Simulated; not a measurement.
TiSi:

```
Ti Si
1.0
     3.79895    0.00000    0.00000
     0.00000    1.80670    2.13948
     0.00000   -1.80670    2.13948
Ti Si
1 1
Direct
  0.00000 0.04484 0.04484
  0.50000 0.55666 0.55666
```

The cell comes from a database or a generator and needn't be the stable form of this composition.

| Quantity | Value |
| --- | --- |
| Program | unnamed code |
| Task | relaxation of cell and atoms |
| Functional | revPBE |
| Dispersion | D3(BJ) |
| Potentials or basis | built-in PAW |
| Cutoff | 420 eV (not typed: the program's choice for these potentials) |
| k mesh | 7 × 10 × 10 |
| Occupations | fermi-dirac, width 0.05 eV |
| Spin | no spin polarisation |

At the start: volume 14.68 Å³/atom.

Q: Where does the relaxation end?

A: It ends after 7 steps and the volume is 13.47 Å³/atom (-8.3 %); space group Cmmm (No. 65, to 0.05 Å).

Step by step:
| step | energy change (eV) | largest force (eV/Å) | volume (Å³) |
| --- | --- | --- | --- |
| 1 | 0.0000 | 0.0451 | 29.37 |
| 2 | -0.0853 | 0.0491 | 26.77 |
| 3 | -0.0909 | 0.0321 | 26.91 |
| 4 | -0.0917 | 0.0126 | 26.93 |
| 5 | -0.0918 | 0.0058 | 26.94 |
| 6 | -0.0919 | 0.0001 | 26.95 |
| 7 | -0.0913 | 0.0001 | 26.95 |

Final structure:
```
Ti Si
1.0
     3.77347    0.00000    0.00000
     0.00000    1.77744    2.00875
     0.00000   -1.77744    2.00875
Ti Si
1 1
Direct
  0.00000 0.05074 0.05074
  0.50000 0.55076 0.55076
```

Caveat: the plane-wave basis is chosen anew once the cell has moved, so the energies of steps on either side of that aren't comparable; pairwise dispersion overbinds metals, which lowers pressure and volume; the PAW data sets come from PBE, with cores solved anew for the run's functional, which leaves a small shift of forces and pressure.

Cost: the revPBE+D3(BJ) cell relaxation behind this (2 atoms in its input) took 19 s of wall time on 2 threads of Arm Neoverse V2, with a peak memory of 0.37 GiB. The command was `dft run input.yaml --threads 2 --pin off --max-ram 5632MiB --backend cpu --events-out ev --progress --plain --runs-dir out`. The host was shared with other jobs. The program was a development build.
